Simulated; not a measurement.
# TiFe

```
Ti Fe
1.0
     2.97600    0.00000    0.00000
     0.00000    2.97600    0.00000
     0.00000    0.00000    2.97600
Ti Fe
1 1
Direct
  0.50000 0.50000 0.50000
  0.00000 0.00000 0.00000
```

Atoms are numbered in the order listed.

The geometry is COD entry 1522778, unchecked; take it as a test cell.

All numbers are computed: DFT, PBE, all-electron LAPW, scalar-relativistic; DFT, PBE, PAW with the program's default frozen-core files, scalar-relativistic.

For LAPW: a Γ-centred 11×11×11 k mesh, Fermi–Dirac smearing of 0.05 eV, basis error target 1 meV/atom, spin-polarised from start moments Fe2 3 μB (the moments died away, and the run ended non-magnetic). PAW takes a cutoff of 420 eV at this cell. The runs share mesh, smearing and spin set-up. Values come from LAPW unless marked.

```yaml
Density_of_states_at_the_Fermi_level_0.2_eV_bin: 0.37 states/eV per cell
Pressure_at_this_cell: -4.10 GPa
Band_gap: "none: bands cross the Fermi level, a metal"
Volume_per_atom: 13.18 Å³
```

Problem. Löwdin charges (with 0.31 e of the cell spilling out of the atomic basis, so their sizes and signs hang on that basis): what does the calculation give?

Solution. Ti1 0.17, Fe2 0.14 e.

Problem. Bader charges (from the PAW run): what does the calculation give?

Solution. Ti1 +1.17, Fe2 -1.17 e.

Time and hardware: of two timed runs behind this (inputs of 2 atoms), the shorter took 23 s of wall time and the longer 48 s, on one thread of Arm Neoverse V1. Launch command: `dft run input.yaml --threads 1 --pin off --max-ram 3072MiB --backend cpu --events-out ev --progress --plain --runs-dir out`. The hosts were shared, and the program was a development build.
